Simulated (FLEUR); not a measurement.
**AlAu: equation of state with SCAN**

AlAu:

```xyz
2
Lattice="3.2239 0.0000 0.0000 0.0000 3.2239 0.0000 0.0000 0.0000 3.2239" Properties=species:S:1:pos:R:3 pbc="T T T"
Au    1.6120    1.6120    1.6120
Al    0.0000    0.0000    0.0000
```

The cell comes from a database or a generator and needn't be the stable form of this composition.

- Program: FLEUR MaX-R8.1 (later development tree)
- Task: equation of state
- Functional: SCAN
- Potentials or basis: all-electron
- Basis: FLAPW
- Kmax: 4.41 1/bohr
- k mesh: 8 × 8 × 8
- Occupations: fermi-dirac, width 0.05 eV
- Spin: no spin polarisation

- Equilibrium volume: 15.63 Å³/atom (rough: see the caveat)
- Bulk modulus: 151 GPa (rough)

Energy against volume, from the lowest point:
```csv
volume (Å³/atom),energy (meV/atom)
15.749,0.00
16.084,5.50
16.755,32.33
17.425,75.85
17.760,102.35
```

Caveat: the minimum lies near or beyond the end of the volumes run; the meta-GGA is that of a development version, with a GGA for the radial functions and cores and without core tails. The run has no spin-orbit coupling, so splittings on Au are missing.
